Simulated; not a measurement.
# LiRhO2: reading a single point

```
Rh Li O
1.0
     1.49723    0.86443    4.72635
    -1.49723    0.86443    4.72635
     0.00000   -1.72885    4.72635
Rh Li O
1 1 2
Direct
  0.00000 0.00000 0.00000
  0.50000 0.50000 0.50000
  0.25000 0.25000 0.25000
  0.75000 0.75000 0.75000
```

Level: PBE, spin-orbit coupling; 420 eV; 7×7×7 Γ-centred mesh; fermi-dirac occupations (width 0.1 eV); the program, fixed geometry.

The state carries no moments; the state need not be the lowest.

Electronic structure: The gap is 1.25 eV, indirect (the least direct gap found is 1.32 eV). A semilocal functional usually gives too small a gap.
Charges: Bader charges in e: Li +0.90, Rh +1.18, O -1.04. In the mean Rh gives up most and O takes most.
Forces: The largest is on O3 (and as large on other atoms): 1.02 eV/Å, components (0.00, 0.00, 1.02). It makes 56° with the line to a nearest neighbour, Rh1 at 2.09 Å.
Band edges: Within 0.7 eV of the edges, the states project mainly on Rh d (77 %) and O p (22 %) below the gap and on Rh d (58 %) and O p (35 %) above it.
Formation energy: -1.19 eV an atom against the elements' usual phases (free molecules for gases, crystals otherwise, with no correction for O₂ or N₂), so it is bound against them; other compounds may still compete. Relaxing would lower it.

Origin: a database entry at a rescaled volume. Caveats: the SCF threshold is loose for a stress.

Time and hardware: the run behind this (4 atoms in its input) needed 56 s (wall time) on 2 threads (processor not recorded). The program was a development build.
